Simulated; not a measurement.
**CoS: what changed settings do**

All trials start from this input:

```yaml
crystal:
  lattice:
    - [3.3770009576, 0.0, 0.0]
    - [-1.6885004788, 2.9245686179, 0.0]
    - [0.0, 0.0, 5.15]
  atoms:
    - { symbol: Co, position: [0.0, 0.0, 0.0], spin: 3.0 }
    - { symbol: Co, position: [0.0, 0.0, 0.5], spin: 3.0 }
    - { symbol: S, position: [0.3333333333, 0.6666666667, 0.25] }
    - { symbol: S, position: [0.6666666667, 0.3333333333, 0.75] }
basis:
  ecutwfc: 420
kpoints:
  mp_grid: { grid: [6, 6, 4] }
hamiltonian:
  xc: pbe
scf:
  occupations: { method: gaussian, width: 0.1 }
  lower_state_search: "off"
output:
  forces: true
  stress: true
  eigenvalues: true
  populations: true
magnetization:
  spin_polarized: true
```

Command:

```bash
dft run input.yaml --threads 1 --pin off --max-ram 1331MiB --backend cpu --events-out ev --progress --plain --runs-dir out
```

The run converges in 19 SCF iterations on 21 irreducible k-points: pressure -3.15 GPa, no gap, cell moment 0.00 μB. It warns that the starting moments were lost.

The inputs are trials, many of them unsound on purpose. Their numbers show the effect of the settings and aren't properties of the material. Each trial's input is given as a difference from the reference's; energies are extrapolated to zero smearing where there is one, and pressure is positive in compression.

Trial 1:

```diff
 crystal:
   atoms:
-    - { symbol: Co, position: [0.0, 0.0, 0.0], spin: 3.0 }
-    - { symbol: Co, position: [0.0, 0.0, 0.5], spin: 3.0 }
+    - { symbol: Co, position: [0.0, 0.0, 0.0] }
+    - { symbol: Co, position: [0.0, 0.0, 0.5] }
 basis:
-  ecutwfc: 420
+  ecutwfc: "21 Ry"
 kpoints:
-  mp_grid: { grid: [6, 6, 4] }
+  mp_grid: { kspacing: 0.61 }
+  band_path: { path: [VBM, CBM], npoints: 5 }
 scf:
-  lower_state_search: "off"
 output:
-  populations: true
-magnetization:
-  spin_polarized: true
```

What does the program give?

The run converges in 8 SCF iterations on 8 irreducible k-points: energy 510 meV per atom above the reference, pressure 1.21 GPa, no gap. It warns that the cutoff lies under the recommended one, 420 eV for these potentials.

Trial 2:

```diff
 crystal:
   atoms:
-    - { symbol: Co, position: [0.0, 0.0, 0.0], spin: 3.0 }
-    - { symbol: Co, position: [0.0, 0.0, 0.5], spin: 3.0 }
+    - { symbol: Co, position: [0.0, 0.0, 0.0] }
+    - { symbol: Co, position: [0.0, 0.0, 0.5] }
 kpoints:
-  mp_grid: { grid: [6, 6, 4] }
+  mp_grid: { grid: [3, 3, 2] }
 scf:
-  lower_state_search: "off"
+  lower_state_search: true
+  max_iter: 73
 output:
-  populations: true
-magnetization:
-  spin_polarized: true
```

How does this run end?

The program refuses the input:

```text
Error: YAML parse error: error: line 19 column 3: unknown variant `true`, expected one of off, light, standard, full
```

Next try, with these keys changed back:

```diff
 scf:
-  lower_state_search: true
```

The run converges in 7 SCF iterations on 6 irreducible k-points: energy 7.48 meV per atom above the reference, pressure -3.41 GPa, no gap.

Trial 3:

```diff
 crystal:
   atoms:
-    - { symbol: Co, position: [0.0, 0.0, 0.0], spin: 3.0 }
-    - { symbol: Co, position: [0.0, 0.0, 0.5], spin: 3.0 }
+    - { symbol: Co, position: [0.0, 0.0, 0.0] }
+    - { symbol: Co, position: [0.0, 0.0, 0.5] }
 kpoints:
-  mp_grid: { grid: [6, 6, 4] }
+  mp_grid: { grid: [3, 3, 2], shift: [0.46, 0.06, 0.14] }
 scf:
-  occupations: { method: gaussian, width: 0.1 }
-  lower_state_search: "off"
+  occupations: { method: fermi_dirac, width: "100 K" }
 output:
-  populations: true
-magnetization:
-  spin_polarized: true
```

What happens?

The run converges in 7 SCF iterations on 18 irreducible k-points: energy 12.7 meV per atom below the reference, pressure -3.25 GPa, largest force 0.012 eV/Å, no gap. It warns that the mesh lowers the symmetry.

Trial 4:

```diff
 crystal:
   atoms:
-    - { symbol: Co, position: [0.0, 0.0, 0.0], spin: 3.0 }
-    - { symbol: Co, position: [0.0, 0.0, 0.5], spin: 3.0 }
+    - { symbol: Co, position: [0.0, 0.0, 0.0] }
+    - { symbol: Co, position: [0.0, 0.0, 0.5] }
 basis:
+  ecutrho_ratio: 2
 kpoints:
-  mp_grid: { grid: [6, 6, 4] }
+  mp_grid: { grid: [3, 3, 1], shift: [0.5, 0.5, 0] }
 scf:
-  lower_state_search: "off"
+  max_iter: 78
 output:
-  populations: true
-magnetization:
-  spin_polarized: true
```

What does the program give?

The run converges in 8 SCF iterations on 4 irreducible k-points: energy 99.8 meV per atom below the reference, pressure -3.33 GPa, largest force 0.116 eV/Å, no gap. It warns that the density cutoff lies under the recommended one; that the mesh lowers the symmetry.

Trial 5:

```diff
 crystal:
   atoms:
-    - { symbol: Co, position: [0.0, 0.0, 0.0], spin: 3.0 }
-    - { symbol: Co, position: [0.0, 0.0, 0.5], spin: 3.0 }
+    - { symbol: Co, position: [0.0, 0.0, 0.0] }
+    - { symbol: Co, position: [0.0, 0.0, 0.5] }
 kpoints:
-  mp_grid: { grid: [6, 6, 4] }
+  mp_grid: { grid: [3, 3, 1] }
 scf:
-  lower_state_search: "off"
+  n_extra_bands: 2000
+  max_iter: 73
 output:
-  populations: true
-magnetization:
-  spin_polarized: true
```

What happens?

The program refuses the input:

```text
Error: inconsistent input (scf.n_extra_bands, basis.ecutwfc, kpoints): n_bands = 2023 exceeds the smallest per-k basis n_pw = 977 (k-point 0, counted from 0 among those solved) — raise basis.ecutwfc or lower scf.n_extra_bands
```

Next try, with these keys changed back:

```diff
 scf:
-  n_extra_bands: 2000
```

The run converges in 8 SCF iterations on 3 irreducible k-points: energy 53.9 meV per atom below the reference, pressure -4.77 GPa, no gap.

Trial 6:

```diff
 crystal:
   atoms:
-    - { symbol: Co, position: [0.0, 0.0, 0.0], spin: 3.0 }
-    - { symbol: Co, position: [0.0, 0.0, 0.5], spin: 3.0 }
+    - { symbol: Co, position: [0.0, 0.0, 0.0] }
+    - { symbol: Co, position: [0.0, 0.0, 0.5] }
 kpoints:
-  mp_grid: { grid: [6, 6, 4] }
+  mp_grid: { kspacing: 0.59 }
 scf:
-  lower_state_search: "off"
 output:
-  populations: true
-magnetization:
-  spin_polarized: true
```

What happens?

The run converges in 7 SCF iterations on 8 irreducible k-points: energy 12.8 meV per atom above the reference, pressure -2.64 GPa, no gap.

Trial 7:

```diff
 crystal:
   atoms:
-    - { symbol: Co, position: [0.0, 0.0, 0.0], spin: 3.0 }
-    - { symbol: Co, position: [0.0, 0.0, 0.5], spin: 3.0 }
+    - { symbol: Co, position: [0.0, 0.0, 0.0] }
+    - { symbol: Co, position: [0.0, 0.0, 0.5] }
 kpoints:
-  mp_grid: { grid: [6, 6, 4] }
+  mp_grid: { grid: [3, 3, 1], shift: [0.5, 0.5, 0.5] }
 scf:
-  occupations: { method: gaussian, width: 0.1 }
-  lower_state_search: "off"
+  occupations: { method: methfessel_paxton }
 output:
-  populations: true
-magnetization:
-  spin_polarized: true
```

What happens?

The run converges in 7 SCF iterations on 4 irreducible k-points: energy 83.0 meV per atom above the reference, pressure -1.59 GPa, largest force 0.228 eV/Å, no gap. It warns that the mesh lowers the symmetry.

Cost: 8 of the runs behind this (PBE single point; inputs of 4 atoms) needed 2.9 to 22 s of wall time each (median 3 s), on one thread (processor not recorded). The program was a development build.
